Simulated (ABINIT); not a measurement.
Crystal: InTe.

```
Te In
1.0
     0.00000    3.08000    3.08000
     3.08000    0.00000    3.08000
     3.08000    3.08000    0.00000
Te In
1 1
Direct
  0.50000 0.50000 0.50000
  0.00000 0.00000 0.00000
```

- Program: ABINIT 10.8.3 (patched build)
- Task: single point
- Functional: PBE
- Potentials or basis: JTH PAW PBE v2.0
- Cutoff: 599 eV
- k mesh: 8 × 8 × 8
- Occupations: fermi-dirac, width 0.05 eV
- Spin: no spin polarisation

On this cell: pressure 2.9 GPa; largest force zero by symmetry; band gap on the k mesh none (metal or under the smearing width).

The same run follows on a disturbed copy (atoms moved at random, drawn with an rms of 0.05 Å):

```
Te In
1.0
     0.00000    3.08000    3.08000
     3.08000    0.00000    3.08000
     3.08000    3.08000    0.00000
Te In
1 1
Direct
  0.50239 0.50564 0.49263
  0.00029 0.98794 0.00505
```

What changes?

The energy (extrapolated to zero smearing) moves by +2.6 meV/atom; pressure 3.0 GPa; largest force 0.140 eV/Å; band gap on the k mesh none (metal or under the smearing width).

Forces in eV/Å, atoms in the order of the input:
```
Te  -0.031  0.062 -0.122
In   0.031 -0.062  0.122
```

Stress tensor (GPa, compression positive):
```
 2.92 -0.01 -0.01
-0.01  2.96  0.00
-0.01  0.00  3.16
```

Cost: of two timed runs behind this (PBE single point; inputs of 2 atoms), the shorter took 26 s of wall time and the longer 3.5 min, on one thread of Arm Neoverse V1. Launch command: `abinit run.abi > log 2>&1`. The hosts were shared with other jobs, which can slow a run.
